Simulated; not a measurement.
## Ba₃SrZn₂W₂O₁₂ — ⁶⁷Zn NMR of the central transition

Cell: a computed structure from the Materials Project (it need not be an observed phase), taken as it stands.

Space group R3m:H (No. 160); a = 5.8105, c = 28.4556 Å, γ = 120.00°.

```csv
site,Wyckoff,site symmetry,x,y,z
Ba1,3a,3m,0.0000,0.0000,0.8750
Ba2,3a,3m,0.0000,0.0000,0.1248
Ba3,3a,3m,0.0000,0.0000,0.6252
Sr,3a,3m,0.0000,0.0000,0.3750
Zn5,3a,3m,0.0000,0.0000,0.7499
Zn6,3a,3m,0.0000,0.0000,0.2502
W7,3a,3m,0.0000,0.0000,0.0004
W8,3a,3m,0.0000,0.0000,0.4996
O9,9b,.m,0.6521,0.8261,0.7066
O10,9b,.m,0.3179,0.1589,0.5396
O13,9b,.m,0.1584,0.3168,0.4596
O14,9b,.m,0.8267,0.6533,0.2942
```

One atom of each set is listed; the run and its k-mesh use a cell of 20 atoms with edges of 10.06, 10.06, 10.06 Å.

Level of theory: DFT, PBEsol, plane waves and PAW, scalar-relativistic, 420 eV cutoff, Γ-centred 5×5×5 k-points, Fermi–Dirac smearing 0.02 eV.

⁶⁷Zn has I = 5/2 and Q = 122.0 mb (Pyykkö 2018); at 7.05 T its Larmor frequency is ν₀ = 18.8 MHz. Only the quadrupole interaction is simulated: positions count from each site's isotropic chemical shift, and J coupling is left out, as are shift anisotropy and dipolar coupling, which fast spinning averages.

Problem. What does the ⁶⁷Zn spectrum (fast magic-angle spinning) show for each site?

Solution. 

```tsv
site	first shell	C_Q (MHz)	η	P_Q (MHz)	δ_QIS (ppm)	breadth (kHz)
Zn5	6 O at 2.14 Å	0.555	0.00	0.555	-5.22	0.210
Zn6	6 O at 2.15 Å	-0.509	0.00	0.509	-4.38	0.177
```

δ_QIS = −(ν_Q²/30ν₀²)[I(I+1) − 3/4](1 + η²/3) × 10⁶ ppm with ν_Q = 3|C_Q|/[2I(2I−1)]; it falls as 1/B₀² in ppm, and the breadth as 1/B₀ in kHz.

An axis of threefold or higher order runs through Zn5 and Zn6, so V_zz lies along it and η is zero.

At this cell the PBEsol pressure is -10 GPa, so with PBEsol the cell would shrink if it were relaxed. The largest force is 0.7 eV/Å, so the atoms aren't at the calculated equilibrium and relaxing them would move these values.

The run took 2 min of wall time (1.9 min of CPU time) and 0.88 GiB at its peak, on 1 thread of AMD EPYC 7R43 64-Core Processor (Zen 3) (x86_64; 48 cores open to the job, memory cap 2.5 GiB, no GPU), a shared host with a load of 0.6 a core.
